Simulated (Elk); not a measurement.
Crystal: MoS2.

```xyz
3
Lattice="1.5800 0.9122 6.1500 -1.5800 0.9122 6.1500 0.0000 -1.8244 6.1500" Properties=species:S:1:pos:R:3 pbc="T T T"
Mo    0.0000    0.0000    0.0000
S     0.0000    0.0000    7.6936
S     0.0000    0.0000    4.6125
```

Measurements of this composition are mostly on another form, of space group No. 194.

Base run:

- Program: Elk 11.2.3 (patched build)
- Functional: TB-mBJ
- Potentials or basis: APW+lo
- rgkmax: 8
- k mesh: 10 × 10 × 10
- Occupations: fermi-dirac, width 0.05 eV
- Spin: no spin polarisation

Its results: band gap on the k mesh 1.17 eV, indirect (least direct gap 1.96 eV).

Task: The run is repeated on the same cell with these changes: functional from TB-mBJ to PBEsol. What comes out?

Result: Band gap on the k mesh 0.91 eV, indirect (least direct gap 1.96 eV).

Caveats: this is a model potential without an energy functional, so only levels have meaning (some runs).

A k mesh can miss the band edges.

Not every run made on this cell is shown here.

Wall-clock times with 3 atoms in the input: PBEsol band structure, 90 s; TB-mBJ band structure, 14 min. They ran on 8 threads of Intel Xeon Platinum 8259CL (Skylake/Cascade Lake). The times give a sense of scale, and aren't a controlled comparison. The hosts were shared, so the times are rough.
